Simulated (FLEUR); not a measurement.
# TiPd3 (Pm-3m) in FLEUR: notebook

One crystal, TiPd3, is run at these levels: r2SCAN; tasks: band structure, equation of state.

Program: FLEUR MaX-R8.1 (later development tree). These are calculated values, not measurements. Logs are shortened: lines on timing, memory, paths and dates and some standing lists are left out, and cuts for length are marked.

### 1 The crystal as given

It takes space group Pm-3m (No. 221, cubic). Conventional cell: a = 3.820 Å, b = 3.820 Å, c = 3.820 Å, α = 90.00°, β = 90.00°, γ = 90.00°. Around Pd (site symmetry 4/mmm) lie 8 Pd at 2.70 Å and 4 Ti at 2.70 Å. Ti (site symmetry m-3m) has 12 Pd at 2.70 Å as nearest neighbours.

### 2 Band structure, r2SCAN

The input, inp.xml:

```xml
<?xml version="1.0" encoding="UTF-8" standalone="no"?>
<fleurInput fleurInputVersion="0.39">
   <comment>
      TiPd3                                                                                               
   </comment>
   <calculationSetup>
      <cutoffs Kmax="4.15" Gmax="12.9" GmaxXC="12.9" numbands="0"/>
      <scfLoop itmax="80" minDistance="0.0001" maxIterBroyd="30" imix="Anderson" alpha="0.05" precondParam="0.0" spinf="2.0" sdNocoIR="T"/>
      <coreElectrons ctail="F" frcor="F" kcrel="0" coretail_lmax="0"/>
      <xcFunctional name="LibXC" relativisticCorrections="F">
         <LibXCName exchange="mgga_x_r2scan" correlation="mgga_c_r2scan"/>
         <AuxGGA exchange="117" correlation="130"/>
      </xcFunctional>
      <magnetism jspins="1"/>
      <soc l_soc="F" theta="0.0" phi="0.0" spav="F"/>
      <expertModes spex="0" secvar="F"/>
      <geometryOptimization l_f="F" forcealpha="1.0" forcemix="BFGS" epsdisp="0.00001" epsforce="0.00001"/>
      <ldaU l_linMix="F" mixParam="0.05" spinf="1.0"/>
   </calculationSetup>
   <cell>
      <bzIntegration valenceElectrons="66.0" mode="hist" fermiSmearingEnergy="0.00183747">
         <kPointListSelection listName="default-1"/>
         <!-- k-points included here -->
         <xi:include xmlns:xi="http://www.w3.org/2001/XInclude" href="kpts.xml"> </xi:include>
[... 39 lines left out ...]
         <lo type="SCLO" l="0" n="3" eDeriv="0"/>
         <lo type="SCLO" l="1" n="3" eDeriv="0"/>
         <lo type="SCLO" l="1" n="3" eDeriv="1"/>
         <lo type="SCLO" l="2" n="3" eDeriv="2"/>
         <lo type="SCLO" l="3" n="4" eDeriv="2"/>
      </species>
   </atomSpecies>
   <atomGroups>
      <atomGroup species="Palladium (Pd)">
         <relPos label="                   1">1.000/2.000 1.000/2.000 .0000000000</relPos>
         <relPos label="                   2">1.000/2.000 .0000000000 1.000/2.000</relPos>
         <relPos label="                   3">.0000000000 1.000/2.000 1.000/2.000</relPos>
         <force calculate="T" relaxXYZ="TTT"/>
      </atomGroup>
      <atomGroup species="Titanium (Ti)">
         <relPos label="                   4">.0000000000 .0000000000 .0000000000</relPos>
         <force calculate="T" relaxXYZ="TTT"/>
      </atomGroup>
   </atomGroups>
   <output dos="F" band="F" slice="F">
      <checks vchk="F" cdinf="F"/>
      <bandDOS minEnergy="-.5*Htr" maxEnergy="0.5*Htr" sigma="0.015" storeEVData="T"/>
      <vacuumDOS vacdos="F" integ="F" star="F" nstars="0" locx1="0.0" locy1="0.0" locx2="0.0" locy2="0.0" nstm="0" tworkf="0.0"/>
      <unfoldingBand unfoldBand="F" supercellX="1" supercellY="1" supercellZ="1"/>
      <plotting iplot="0" polar="F">
         <plot TwoD="T" vec1="  1.0  0.0  0.0" vec2="  0.0  1.0  0.0" vec3="  0.0  0.0  1.0" zero="  0.0  0.0  0.0" file="plot"/>
      </plotting>
      <chargeDensitySlicing numkpt="0" minEigenval="0.0" maxEigenval="0.0" nnne="0" pallst="F"/>
      <specialOutput eonly="F"/>
      <moessbauerParams electricFieldGradient="T" isomerShift="T" coreHyperfine="T" valenceHyperfine="T"/>
      <magneticCircularDichroism mcd="F" energyLo="-10.0" energyUp="0.0"/>
   </output>
  <!-- We include the file relax.xml here to enable relaxations (see documentation) -->
  <xi:include xmlns:xi="http://www.w3.org/2001/XInclude" href="relax.xml"> <xi:fallback/> </xi:include>
</fleurInput>
```

The input, crystal.txt:

```
TiPd3
&input cartesian=F /
3.8200000000  0.0000000000  0.0000000000
0.0000000000  3.8200000000  0.0000000000
0.0000000000  0.0000000000  3.8200000000
1.8897261246
1.0 1.0 1.0

4
46 0.5000000000  0.5000000000  0.0000000000
46 0.5000000000  0.0000000000  0.5000000000
46 0.0000000000  0.5000000000  0.5000000000
22 0.0000000000  0.0000000000  0.0000000000

&kpt div1=7 div2=7 div3=7 gamma=T /
```

The input, inp.xml (bands):

```
<?xml version="1.0" encoding="UTF-8" standalone="no"?>
<fleurInput fleurInputVersion="0.39">
   <comment>
      TiPd3                                                                                               
   </comment>
   <calculationSetup>
      <cutoffs Kmax="4.15" Gmax="12.9" GmaxXC="12.9" numbands="0"/>
      <scfLoop itmax="80" minDistance="0.0001" maxIterBroyd="30" imix="Anderson" alpha="0.05" precondParam="0.0" spinf="2.0" sdNocoIR="T"/>
      <coreElectrons ctail="F" frcor="F" kcrel="0" coretail_lmax="0"/>
      <xcFunctional name="LibXC" relativisticCorrections="F">
         <LibXCName exchange="mgga_x_r2scan" correlation="mgga_c_r2scan"/>
         <AuxGGA exchange="117" correlation="130"/>
      </xcFunctional>
      <magnetism jspins="1"/>
      <soc l_soc="F" theta="0.0" phi="0.0" spav="F"/>
      <expertModes spex="0" secvar="F"/>
      <geometryOptimization l_f="F" forcealpha="1.0" forcemix="BFGS" epsdisp="0.00001" epsforce="0.00001"/>
      <ldaU l_linMix="F" mixParam="0.05" spinf="1.0"/>
   </calculationSetup>
   <cell>
      <bzIntegration valenceElectrons="66.0" mode="hist" fermiSmearingEnergy="0.00183747">
         <kPointListSelection listName="path-1"/>
         <!-- k-points included here -->
         <xi:include xmlns:xi="http://www.w3.org/2001/XInclude" href="kpts.xml"> </xi:include>
      </bzIntegration>
[... 38 lines left out ...]
         <lo type="SCLO" l="0" n="3" eDeriv="0"/>
         <lo type="SCLO" l="1" n="3" eDeriv="0"/>
         <lo type="SCLO" l="1" n="3" eDeriv="1"/>
         <lo type="SCLO" l="2" n="3" eDeriv="2"/>
         <lo type="SCLO" l="3" n="4" eDeriv="2"/>
      </species>
   </atomSpecies>
   <atomGroups>
      <atomGroup species="Palladium (Pd)">
         <relPos label="                   1">1.000/2.000 1.000/2.000 .0000000000</relPos>
         <relPos label="                   2">1.000/2.000 .0000000000 1.000/2.000</relPos>
         <relPos label="                   3">.0000000000 1.000/2.000 1.000/2.000</relPos>
         <force calculate="T" relaxXYZ="TTT"/>
      </atomGroup>
      <atomGroup species="Titanium (Ti)">
         <relPos label="                   4">.0000000000 .0000000000 .0000000000</relPos>
         <force calculate="T" relaxXYZ="TTT"/>
      </atomGroup>
   </atomGroups>
   <output dos="F" band="T" slice="F">
      <checks vchk="F" cdinf="F"/>
      <bandDOS minEnergy="-.5*Htr" maxEnergy="0.5*Htr" sigma="0.015" storeEVData="T"/>
      <vacuumDOS vacdos="F" integ="F" star="F" nstars="0" locx1="0.0" locy1="0.0" locx2="0.0" locy2="0.0" nstm="0" tworkf="0.0"/>
      <unfoldingBand unfoldBand="F" supercellX="1" supercellY="1" supercellZ="1"/>
      <plotting iplot="0" polar="F">
         <plot TwoD="T" vec1="  1.0  0.0  0.0" vec2="  0.0  1.0  0.0" vec3="  0.0  0.0  1.0" zero="  0.0  0.0  0.0" file="plot"/>
      </plotting>
      <chargeDensitySlicing numkpt="0" minEigenval="0.0" maxEigenval="0.0" nnne="0" pallst="F"/>
      <specialOutput eonly="F"/>
      <moessbauerParams electricFieldGradient="T" isomerShift="T" coreHyperfine="T" valenceHyperfine="T"/>
      <magneticCircularDichroism mcd="F" energyLo="-10.0" energyUp="0.0"/>
   </output>
  <!-- We include the file relax.xml here to enable relaxations (see documentation) -->
  <xi:include xmlns:xi="http://www.w3.org/2001/XInclude" href="relax.xml"> <xi:fallback/> </xi:include>
</fleurInput>
```

Potentials or basis: all-electron, FLAPW.

Launch:

```
$ inpgen -f crystal.txt -profile fastHighL
$ # inp.xml edited to the form shown
$ fleur_MPI
$ fleur_MPI   # second run, on inp.xml (bands)
```

The program printed:

```text
Welcome to FLEUR        (www.flapw.de)
      MaX-Release 8.1          (www.max-centre.eu)
 func_ids         498         497         498         497
 MetaGGA potential functional detected - V_tau will be computed
 Auxiliary Potential for radial basis: exchange=         117  correlation=         130
The functional 'Re-regularized SCAN exchange by Furness et al' is an exchange functional, it belongs to the 'MGGA' family and is defined in the reference(s):
[1] J. W. Furness, A. D. Kaplan, J. Ning, J. P. Perdew, and J. Sun.,  J. Phys. Chem. Lett. 11, 8208-8215 (2020)
[2] J. W. Furness, A. D. Kaplan, J. Ning, J. P. Perdew, and J. Sun.,  J. Phys. Chem. Lett. 11, 9248-9248 (2020)
The functional 'Re-regularized SCAN correlation by Furness et al' is a correlation functional, it belongs to the 'MGGA' family and is defined in the reference(s):
[1] J. W. Furness, A. D. Kaplan, J. Ning, J. P. Perdew, and J. Sun.,  J. Phys. Chem. Lett. 11, 8208-8215 (2020)
[2] J. W. Furness, A. D. Kaplan, J. Ning, J. P. Perdew, and J. Sun.,  J. Phys. Chem. Lett. 11, 9248-9248 (2020)
 Using same functional for VXC and EXC

 ========== k-point set info ==========
 Selected k-point list: default-1
 k-point list type: mesh
 7 x 7 x 7
 Number of k points: 20

 ------------Calculation Setup---------------------------
 Number of MPI-tasks      :            1
 Number of PE/node        :            1
 Number of OMP-threads    :            1
 Most efficient MPI parallelization for:
           1           2           4           5          10          20
 Additional eigenvalue parallelization possible
 Number of basis functions:          601
 Approximate size of matrices (H+S) per k-point:         0.005 GB
 --------------------------------------------------------
The functional 'Hammer, Hansen, and Norskov' is an exchange functional, it belongs to the 'GGA' family and is defined in the reference(s):
[1] B. Hammer, L. B. Hansen, and J. K. Nørskov.,  Phys. Rev. B 59, 7413 (1999)
The functional 'Perdew, Burke & Ernzerhof' is a correlation functional, it belongs to the 'GGA' family and is defined in the reference(s):
[1] J. P. Perdew, K. Burke, and M. Ernzerhof.,  Phys. Rev. Lett. 77, 3865 (1996)
[2] J. P. Perdew, K. Burke, and M. Ernzerhof.,  Phys. Rev. Lett. 78, 1396 (1997)
 Using same functional for VXC and EXC
 Using auxiliary GGA potential for the first iteration of MetaGGA calculation.
 Reset of history
 Reset of history
 Iteration:     1   Distance:      33.31581915 me/bohr^3
The functional 'Hammer, Hansen, and Norskov' is an exchange functional, it belongs to the 'GGA' family and is defined in the reference(s):
[1] B. Hammer, L. B. Hansen, and J. K. Nørskov.,  Phys. Rev. B 59, 7413 (1999)
The functional 'Perdew, Burke & Ernzerhof' is a correlation functional, it belongs to the 'GGA' family and is defined in the reference(s):
[1] J. P. Perdew, K. Burke, and M. Ernzerhof.,  Phys. Rev. Lett. 77, 3865 (1996)
[2] J. P. Perdew, K. Burke, and M. Ernzerhof.,  Phys. Rev. Lett. 78, 1396 (1997)
 Using same functional for VXC and EXC
 Iteration:     2   Distance:      30.24461273 me/bohr^3
The functional 'Hammer, Hansen, and Norskov' is an exchange functional, it belongs to the 'GGA' family and is defined in the reference(s):
[1] B. Hammer, L. B. Hansen, and J. K. Nørskov.,  Phys. Rev. B 59, 7413 (1999)
The functional 'Perdew, Burke & Ernzerhof' is a correlation functional, it belongs to the 'GGA' family and is defined in the reference(s):
[1] J. P. Perdew, K. Burke, and M. Ernzerhof.,  Phys. Rev. Lett. 77, 3865 (1996)
[2] J. P. Perdew, K. Burke, and M. Ernzerhof.,  Phys. Rev. Lett. 78, 1396 (1997)
 Using same functional for VXC and EXC
 Iteration:     3   Distance:      28.56084440 me/bohr^3
The functional 'Hammer, Hansen, and Norskov' is an exchange functional, it belongs to the 'GGA' family and is defined in the reference(s):
[1] B. Hammer, L. B. Hansen, and J. K. Nørskov.,  Phys. Rev. B 59, 7413 (1999)
The functional 'Perdew, Burke & Ernzerhof' is a correlation functional, it belongs to the 'GGA' family and is defined in the reference(s):
[1] J. P. Perdew, K. Burke, and M. Ernzerhof.,  Phys. Rev. Lett. 77, 3865 (1996)
[2] J. P. Perdew, K. Burke, and M. Ernzerhof.,  Phys. Rev. Lett. 78, 1396 (1997)
 Using same functional for VXC and EXC
 Iteration:     4   Distance:      12.38736684 me/bohr^3
The functional 'Hammer, Hansen, and Norskov' is an exchange functional, it belongs to the 'GGA' family and is defined in the reference(s):
[1] B. Hammer, L. B. Hansen, and J. K. Nørskov.,  Phys. Rev. B 59, 7413 (1999)
The functional 'Perdew, Burke & Ernzerhof' is a correlation functional, it belongs to the 'GGA' family and is defined in the reference(s):
[1] J. P. Perdew, K. Burke, and M. Ernzerhof.,  Phys. Rev. Lett. 77, 3865 (1996)
[2] J. P. Perdew, K. Burke, and M. Ernzerhof.,  Phys. Rev. Lett. 78, 1396 (1997)
 Using same functional for VXC and EXC
 Iteration:     5   Distance:      11.95372086 me/bohr^3
The functional 'Hammer, Hansen, and Norskov' is an exchange functional, it belongs to the 'GGA' family and is defined in the reference(s):
[1] B. Hammer, L. B. Hansen, and J. K. Nørskov.,  Phys. Rev. B 59, 7413 (1999)
The functional 'Perdew, Burke & Ernzerhof' is a correlation functional, it belongs to the 'GGA' family and is defined in the reference(s):
[1] J. P. Perdew, K. Burke, and M. Ernzerhof.,  Phys. Rev. Lett. 77, 3865 (1996)
[2] J. P. Perdew, K. Burke, and M. Ernzerhof.,  Phys. Rev. Lett. 78, 1396 (1997)
 Using same functional for VXC and EXC
 Iteration:     6   Distance:       6.99725634 me/bohr^3
The functional 'Hammer, Hansen, and Norskov' is an exchange functional, it belongs to the 'GGA' family and is defined in the reference(s):
[1] B. Hammer, L. B. Hansen, and J. K. Nørskov.,  Phys. Rev. B 59, 7413 (1999)
The functional 'Perdew, Burke & Ernzerhof' is a correlation functional, it belongs to the 'GGA' family and is defined in the reference(s):
[1] J. P. Perdew, K. Burke, and M. Ernzerhof.,  Phys. Rev. Lett. 77, 3865 (1996)
[2] J. P. Perdew, K. Burke, and M. Ernzerhof.,  Phys. Rev. Lett. 78, 1396 (1997)
 Using same functional for VXC and EXC
[... 40 lines left out ...]
[2] J. P. Perdew, K. Burke, and M. Ernzerhof.,  Phys. Rev. Lett. 78, 1396 (1997)
 Using same functional for VXC and EXC
 Iteration:    13   Distance:       0.00819455 me/bohr^3
The functional 'Hammer, Hansen, and Norskov' is an exchange functional, it belongs to the 'GGA' family and is defined in the reference(s):
[1] B. Hammer, L. B. Hansen, and J. K. Nørskov.,  Phys. Rev. B 59, 7413 (1999)
The functional 'Perdew, Burke & Ernzerhof' is a correlation functional, it belongs to the 'GGA' family and is defined in the reference(s):
[1] J. P. Perdew, K. Burke, and M. Ernzerhof.,  Phys. Rev. Lett. 77, 3865 (1996)
[2] J. P. Perdew, K. Burke, and M. Ernzerhof.,  Phys. Rev. Lett. 78, 1396 (1997)
 Using same functional for VXC and EXC
 Iteration:    14   Distance:       0.00566647 me/bohr^3
The functional 'Hammer, Hansen, and Norskov' is an exchange functional, it belongs to the 'GGA' family and is defined in the reference(s):
[1] B. Hammer, L. B. Hansen, and J. K. Nørskov.,  Phys. Rev. B 59, 7413 (1999)
The functional 'Perdew, Burke & Ernzerhof' is a correlation functional, it belongs to the 'GGA' family and is defined in the reference(s):
[1] J. P. Perdew, K. Burke, and M. Ernzerhof.,  Phys. Rev. Lett. 77, 3865 (1996)
[2] J. P. Perdew, K. Burke, and M. Ernzerhof.,  Phys. Rev. Lett. 78, 1396 (1997)
 Using same functional for VXC and EXC
 Iteration:    15   Distance:       0.00111830 me/bohr^3
The functional 'Hammer, Hansen, and Norskov' is an exchange functional, it belongs to the 'GGA' family and is defined in the reference(s):
[1] B. Hammer, L. B. Hansen, and J. K. Nørskov.,  Phys. Rev. B 59, 7413 (1999)
The functional 'Perdew, Burke & Ernzerhof' is a correlation functional, it belongs to the 'GGA' family and is defined in the reference(s):
[1] J. P. Perdew, K. Burke, and M. Ernzerhof.,  Phys. Rev. Lett. 77, 3865 (1996)
[2] J. P. Perdew, K. Burke, and M. Ernzerhof.,  Phys. Rev. Lett. 78, 1396 (1997)
 Using same functional for VXC and EXC
 Iteration:    16   Distance:       0.00064960 me/bohr^3
The functional 'Hammer, Hansen, and Norskov' is an exchange functional, it belongs to the 'GGA' family and is defined in the reference(s):
[1] B. Hammer, L. B. Hansen, and J. K. Nørskov.,  Phys. Rev. B 59, 7413 (1999)
The functional 'Perdew, Burke & Ernzerhof' is a correlation functional, it belongs to the 'GGA' family and is defined in the reference(s):
[1] J. P. Perdew, K. Burke, and M. Ernzerhof.,  Phys. Rev. Lett. 77, 3865 (1996)
[2] J. P. Perdew, K. Burke, and M. Ernzerhof.,  Phys. Rev. Lett. 78, 1396 (1997)
 Using same functional for VXC and EXC
 Iteration:    17   Distance:       0.00008779 me/bohr^3

 ********************************************************************
 Run finished successfully
 Stop message:
   all done
 ********************************************************************
```

Wall time 2.2 min (1 thread of Arm Neoverse N1, shared host); peak memory 0.08 GiB.

Results:

```
Free energy                                           : -435262.5412 eV
Band gap along the path                               : none (metal or under the smearing width)
Valence electrons inside the program's atomic spheres : Pd 16.64; Ti 10.23 (radii Pd 2.36, Ti 2.36 bohr)
```

Levels at the corners of the path, in eV from the Fermi level:
```tsv
point	band 30	band 31	band 32	band 33	band 34	band 35	band 36	band 37
Γ	-0.73	-0.73	-0.73	1.28	1.28	1.90	1.90	1.90
X	-2.79	-2.76	-1.88	-0.72	-0.18	-0.18	0.64	0.72
M	-3.27	-2.73	-2.52	-2.34	0.20	0.20	0.59	1.56
Γ	-0.73	-0.73	-0.73	1.28	1.28	1.90	1.90	1.90
R	-1.15	-1.15	-0.07	-0.07	-0.07	0.16	1.00	1.00
X	-2.79	-2.76	-1.88	-0.72	-0.18	-0.18	0.64	0.72
M	-3.27	-2.73	-2.52	-2.34	0.20	0.20	0.59	1.56
R	-1.15	-1.15	-0.07	-0.07	-0.07	0.16	1.00	1.00
```

Core levels (eV from the Fermi level):
```csv
atom,levels
1 Pd,"1s1/2 -24154.2, 2s1/2 -3525.8, 2p1/2 -3269.9, 2p3/2 -3110.5, 3s1/2 -635.7, 3p1/2 -534.8, 3p3/2 -507.0, 3d3/2 -328.5, 3d5/2 -323.0"
2 Pd,"1s1/2 -24154.2, 2s1/2 -3525.8, 2p1/2 -3269.9, 2p3/2 -3110.5, 3s1/2 -635.7, 3p1/2 -534.8, 3p3/2 -507.0, 3d3/2 -328.5, 3d5/2 -323.0"
3 Pd,"1s1/2 -24154.2, 2s1/2 -3525.8, 2p1/2 -3269.9, 2p3/2 -3110.5, 3s1/2 -635.7, 3p1/2 -534.8, 3p3/2 -507.0, 3d3/2 -328.5, 3d5/2 -323.0"
4 Ti,"1s1/2 -4865.0, 2s1/2 -533.4, 2p1/2 -444.3, 2p3/2 -438.5"
```

Caveat: the meta-GGA is that of a development version, with a GGA for the radial functions and cores and without core tails.

(Part 1 of 2 ends here.)
